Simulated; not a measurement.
## InSb: one input, then a changed one

The cell comes from COD entry 1540804, which wasn't checked; take it as a given geometry. Its inner coordinates are ideal values, not refined ones.

First run: DFT, PBE, all-electron LAPW, scalar-relativistic.

Command: `dft run input.yaml --threads 1 --pin off --max-ram 2048MiB --backend cpu --events-out ev --progress --plain --runs-dir out` The run took 3.5 min on 1 thread of Arm Neoverse V1, with other jobs on the host, peak memory 0.96 GiB.

```yaml
crystal:
  lattice:
    - [2.919, 0.0, 0.0]
    - [0.0, 5.618, 0.0]
    - [0.0, 0.0, 3.066]
  atoms:
    - { symbol: In, position: [0.0, 0.0, 0.0] }
    - { symbol: Sb, position: [0.0, 0.5, 0.75] }
kpoints:
  mp_grid: { grid: [14, 7, 13] }
scf:
  occupations: { method: fermi_dirac, width: 0.08 }
hamiltonian:
  xc: pbe
  pseudopotentials: { kind: all_electron, lapw: { basis_error: 0.0001 } }
output:
  forces: true
  stress: true
  eigenvalues: true
```

Result: converged; pressure 9.92 GPa; largest force 0.220 eV/Å; no gap on the k mesh; 9 SCF iterations.

No spin–orbit coupling, which matters for the heavy atoms here.

The input is then changed:

```diff
@@ -5,8 +5,8 @@
     - [0.0, 0.0, 3.066]
   atoms:
-    - { symbol: In, position: [0.0, 0.0, 0.0] }
-    - { symbol: Sb, position: [0.0, 0.5, 0.75] }
+    - { symbol: In, position: [0.0, 0.0, 0.0], spin: 4.0 }
+    - { symbol: Sb, position: [0.0, 0.5, 0.75], spin: 0.5 }
 kpoints:
-  mp_grid: { grid: [14, 7, 13] }
+  mp_grid: { grid: [11, 6, 10] }
 scf:
   occupations: { method: fermi_dirac, width: 0.08 }
@@ -18,3 +18,5 @@
   stress: true
   eigenvalues: true
+magnetization:
+  spin_polarized: true
```

(1) Predict the outcome of the changed run.

Answers

(1) It converged; pressure 9.89 GPa; largest force 0.214 eV/Å; moment 0.00 μB; 17 SCF iterations.
